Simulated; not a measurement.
The system is LaN.

```xyz
4
Lattice="4.4585 0.0000 0.0000 0.0000 4.4585 0.0000 0.0000 0.0000 3.7561" Properties=species:S:1:pos:R:3 pbc="T T T"
La    0.0000    2.2292    2.7739
La    2.2292    0.0000    0.9822
N     0.0000    0.0000    0.0000
N     2.2292    2.2292    0.0000
```

The cell comes from a database or a generator and needn't be the stable form of this composition.

- Program: an electronic-structure code
- Task: relaxation of cell and atoms
- Functional: HSE06
- Potentials or basis: built-in PAW
- Cutoff: 420 eV (not typed: the program's choice for these potentials)
- k mesh: 4 × 4 × 4
- Occupations: fermi-dirac, width 0.05 eV
- Spin: no spin polarisation

At the start: volume 18.67 Å³/atom.

Question: Where does the relaxation end?

Answer: It ends after 4 steps and the volume is 18.29 Å³/atom (-2.0 %); space group P4/nmm (No. 129, to 0.05 Å).

The path:
```tsv
step	energy change (eV)	largest force (eV/Å)	volume (Å³)
1	0.0000	0.2061	74.66
2	-0.0103	0.0157	73.15
3	-0.0104	0.0034	73.16
4	-0.0089	0.0032	73.16
```

Final structure:
```xyz
4
Lattice="4.4337 0.0000 0.0000 0.0000 4.4337 0.0000 0.0000 0.0000 3.7217" Properties=species:S:1:pos:R:3 pbc="T T T"
La    0.0000    2.2169    2.7446
La    2.2169    0.0000    0.9771
N     0.0000    0.0000    0.0000
N     2.2169    2.2169    0.0000
```

Caveat: the magnetic or orbital state may not be the lowest; the plane-wave basis is chosen anew once the cell has moved, so the energies of steps on either side of that aren't comparable; the PAW data sets come from PBE, with cores solved anew for the run's functional, which leaves a small shift of forces and pressure.

Timing: the HSE06 cell relaxation behind this (4 atoms in its input) took 79 s (wall time) on one NVIDIA H100 GPU, with 2 threads of AMD EPYC 7R13 (Zen 3). The host was shared with other jobs. The program was a development build.
